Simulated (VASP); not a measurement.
# ScGa3 (Pm-3m) in VASP: equation of state, part 2 of 2

VASP 6.6.1.

## (6) Equation of state, PBE, 17.85 Å³/atom (volume scaled by 1.04)

File INCAR:

```
SYSTEM = ScGa3
PREC     = Accurate       ! precision mode
ENCUT    = 520            ! plane-wave cutoff, eV
EDIFF    = 1E-7           ! SCF threshold, eV
ISMEAR   = -1             ! smearing method
SIGMA    = 0.05           ! smearing width, eV
LREAL    = .FALSE.        ! projectors in reciprocal space
LASPH    = .TRUE.         ! aspherical terms in the spheres
NELM     = 80             ! most SCF steps
ALGO     = Normal         ! electronic algorithm
ISIF     = 2              ! what is computed and relaxed
LWAVE    = .FALSE.        ! write WAVECAR
LCHARG   = .FALSE.        ! write CHGCAR
GGA      = PE             ! functional
NBANDS   = 33             ! bands
```

File KPOINTS:

```
Automatic mesh
0
G
  7 7 7
  0 0 0
```

File POSCAR:

```
ScGa3
1.0
    4.1488877586      0.0000000000      0.0000000000
    0.0000000000      4.1488877586      0.0000000000
    0.0000000000      0.0000000000      4.1488877586
Ga Sc
3 1
Direct
    0.5000000000      0.5000000000      0.0000000000
    0.5000000000      0.0000000000      0.5000000000
    0.0000000000      0.5000000000      0.5000000000
    0.0000000000      0.0000000000      0.0000000000
```

Potentials or basis: VASP PAW PBE potentials, release 64 (Ga_d, Sc_sv).

On the command line:

```bash
cat potpaw_PBE.64/Ga_d/POTCAR potpaw_PBE.64/Sc_sv/POTCAR > POTCAR
mpirun -np 1 vasp_std > vasp.out
```

OUTCAR:

```text
SYSTEM = ScGa3
   PREC = Accurate
   ENCUT = 520
   EDIFF = 1E-7
   ISMEAR = -1
   LREAL = .FALSE.
   LASPH = .TRUE.
   NELM = 80
   ISIF = 2
   GGA = PE

 ion  position               nearest neighbor table
   1  0.500  0.500  0.000-   4 2.93   4 2.93   4 2.93   4 2.93
   2  0.500  0.000  0.500-   4 2.93   4 2.93   4 2.93   4 2.93
   3  0.000  0.500  0.500-   4 2.93   4 2.93   4 2.93   4 2.93
   4  0.000  0.000  0.000-   1 2.93   2 2.93   3 2.93   2 2.93   3 2.93   1 2.93   3 2.93   3 2.93
[... 915 lines left out ...]
  Direction    XX          YY          ZZ          XY          YZ          ZX
  --------------------------------------------------------------------------------------
  -------------------------------------------------------------------------------------
  Total       -0.4502125     -0.4502125     -0.4502125      0.0000000      0.0000000     -0.0000000
  in kB      -10.1002722    -10.1002722    -10.1002722      0.0000000      0.0000000     -0.0000000
  external PRESSURE =     -10.1002722 kB  Pullay stress =       0.0000000 kB

 VOLUME and BASIS-vectors are now :
 -----------------------------------------------------------------------------
  energy-cutoff  :      520.00
  volume of cell :       71.42
      direct lattice vectors                 reciprocal lattice vectors
     4.148887759  0.000000000  0.000000000     0.241028453  0.000000000  0.000000000
     0.000000000  4.148887759  0.000000000     0.000000000  0.241028453  0.000000000
     0.000000000  0.000000000  4.148887759     0.000000000  0.000000000  0.241028453

 POSITION                                       TOTAL-FORCE (eV/Angst)
 -----------------------------------------------------------------------------------
      2.07444      2.07444      0.00000         0.000000      0.000000      0.000000
      2.07444      0.00000      2.07444         0.000000      0.000000      0.000000
      0.00000      2.07444      2.07444         0.000000      0.000000      0.000000
      0.00000      0.00000      0.00000         0.000000      0.000000      0.000000
 -----------------------------------------------------------------------------------
    total drift:                                0.000000     -0.000000     -0.000000

  FREE ENERGIE OF THE ION-ELECTRON SYSTEM (eV)
  ---------------------------------------------------
  free  energy   TOTEN  =       -16.9334370791 eV

  energy  without entropy=      -16.9084636593  energy(sigma->0) =      -16.92095037
```

OSZICAR:

```text
N       E                     dE             d eps       ncg     rms          rms(c)
DAV:   1     0.416148279924E+03    0.41615E+03   -0.23337E+04  1360   0.263E+03
DAV:   2     0.296384526830E+02   -0.38651E+03   -0.37738E+03  1320   0.599E+02
DAV:   3    -0.163497374951E+02   -0.45988E+02   -0.45145E+02  1501   0.173E+02
DAV:   4    -0.180549690492E+02   -0.17052E+01   -0.16733E+01  1789   0.352E+01
DAV:   5    -0.180914412145E+02   -0.36472E-01   -0.36452E-01  1688   0.542E+00    0.758E+00
DAV:   6    -0.170118029364E+02    0.10796E+01   -0.33275E+00  1701   0.140E+01    0.230E+00
DAV:   7    -0.169577293257E+02    0.54074E-01   -0.19470E-01  1742   0.390E+00    0.147E+00
DAV:   8    -0.169352665427E+02    0.22463E-01   -0.72038E-02  1757   0.212E+00    0.340E-01
DAV:   9    -0.169337681166E+02    0.14984E-02   -0.18519E-02  1797   0.136E+00    0.111E-01
DAV:  10    -0.169342323837E+02   -0.46427E-03   -0.74000E-03  1884   0.647E-01    0.177E-01
DAV:  11    -0.169334352180E+02    0.79717E-03   -0.23254E-03  1900   0.358E-01    0.203E-02
DAV:  12    -0.169334379153E+02   -0.26973E-05   -0.13736E-04  1980   0.780E-02    0.827E-03
DAV:  13    -0.169334369494E+02    0.96591E-06   -0.92589E-06  1764   0.249E-02    0.286E-03
DAV:  14    -0.169334370719E+02   -0.12250E-06   -0.55458E-07  1594   0.725E-03    0.118E-03
DAV:  15    -0.169334370791E+02   -0.72569E-08   -0.18702E-07  1153   0.354E-03
   1 F= -.16933437E+02 E0= -.16920950E+02  d E =-.249734E-01
```

stdout:

```text
POSCAR found type information on POSCAR GaSc
 POSCAR found :  2 types and       4 ions
 scaLAPACK will be used
 LDA part: xc-table for (Slater+PW92), standard interpolation
 POSCAR, INCAR and KPOINTS ok, starting setup
 FFT: planning ... GRIDC
 FFT: planning ... GRID_SOFT
 FFT: planning ... GRID
 WAVECAR not read
 entering main loop
```

Wall time 32 s (1 thread of AMD EPYC 9R45 (Zen 5), shared host); peak memory 0.16 GiB.

Results:

```
Free energy            : -16.9334 eV
Pressure               : -1.0 GPa
Band gap on the k mesh : none (metal or under the smearing width)
```

## (7) Equation of state, PBE, 18.20 Å³/atom (volume scaled by 1.06)

File INCAR:

```
SYSTEM = ScGa3
ALGO = Normal ; EDIFF = 1E-7
ENCUT = 520 ; GGA = PE
ISIF = 2 ; ISMEAR = -1
LASPH = .True. ; LCHARG = .False.
LREAL = .False. ; LWAVE = .False.
NBANDS = 33 ; NELM = 60
PREC = Accurate ; SIGMA = 0.05
```

File KPOINTS:

```
k-points
0
Gamma
  7 7 7
  0 0 0
```

File POSCAR:

```
ScGa3
1.0
    4.1753145078      0.0000000000      0.0000000000
    0.0000000000      4.1753145078      0.0000000000
    0.0000000000      0.0000000000      4.1753145078
Ga Sc
3 1
Direct
    0.5000000000      0.5000000000      0.0000000000
    0.5000000000      0.0000000000      0.5000000000
    0.0000000000      0.5000000000      0.5000000000
    0.0000000000      0.0000000000      0.0000000000
```

On the command line:

```bash
cat potpaw_PBE.64/Ga_d/POTCAR potpaw_PBE.64/Sc_sv/POTCAR > POTCAR
mpirun -np 1 vasp_std > vasp.out
```

Run time: 33 s. Hardware: 1 thread of AMD EPYC 9R45 (Zen 5), shared host; peak memory 0.16 GiB.

The run converged. Its results:

```
Free energy            : -16.9201 eV
Pressure               : -2.2 GPa
Band gap on the k mesh : none (metal or under the smearing width)
```

## (8) Equation of state, PBE

This step only gathers the single runs of the series.

What came out:

* Equilibrium volume: 17.57 Å³/atom
* Bulk modulus: 65 GPa
* Pressure derivative of the bulk modulus: 5.1 (rough: it moves with the points fitted)

Energy against volume, from the lowest point:
```tsv
volume (Å³/atom)	energy (meV/atom)
16.137	28.35
16.481	15.68
16.824	7.07
17.167	1.97
17.511	0.00
17.854	0.79
18.197	4.13
```

PBE usually gives volumes a little too large and moduli too small. Zero-point motion and thermal expansion aren't in these numbers.
